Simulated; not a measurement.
Space group P6_3/mmc (No. 194). a = 5.046 Å, b = 5.046 Å, c = 4.045 Å, α = 90.00°, β = 90.00°, γ = 120.00°
```csv
atom,site,symmetry,x,y,z
Co,6h,mm2,0.8382,0.6765,0.2500
W,2c,-6m2,0.3333,0.6667,0.2500
```

Equation of state of this Co$_{3}$W structure (not necessarily the ground state), with shape and atoms relaxed at each volume where symmetry leaves them free. It has no gap at any of these volumes. All numbers below come from an electronic-structure code, DFT PBEsol, scalar-relativistic, plane waves, PAW.

Cutoff 420 eV; k points 12×12×10 on the computed 8-atom cell (Γ-centred); Gaussian smearing, width 0.10 eV; collinear spin.

| V (Å³/atom) | E − E(largest V) (meV/atom) | P (GPa) |
| --- | --- | --- |
| 9.811 | 105.72 | 52.42 |
| 10.145 | 14.29 | 35.74 |
| 10.480 | -45.58 | 21.78 |
| 10.814 | -78.58 | 9.97 |
| 11.148 | -88.92 | 0.00 |
| 11.483 | -80.08 | -8.47 |
| 11.817 | -54.88 | -15.65 |
| 12.263 | 0.00 | -23.55 |

Q: Fit a third-order Birch–Murnaghan equation to E(V).

A: V0 = 11.15 Å³/atom, B0 = 306 GPa, B0' = 4.5.

Spin-orbit coupling is left out, which matters for the bands of heavy elements.

Wall time of the runs with 8 atoms in the input, where recorded: PBEsol fixed-volume relaxation (7 runs), 81 s to 2.1 min each on 2 threads of AMD EPYC 9R45 (Zen 5); PBEsol cell relaxation, 2.4 min on 2 threads of Intel Xeon 6975P-C (Granite Rapids). Each time covers all that its run computed. The hosts were shared, and the program was a development build.
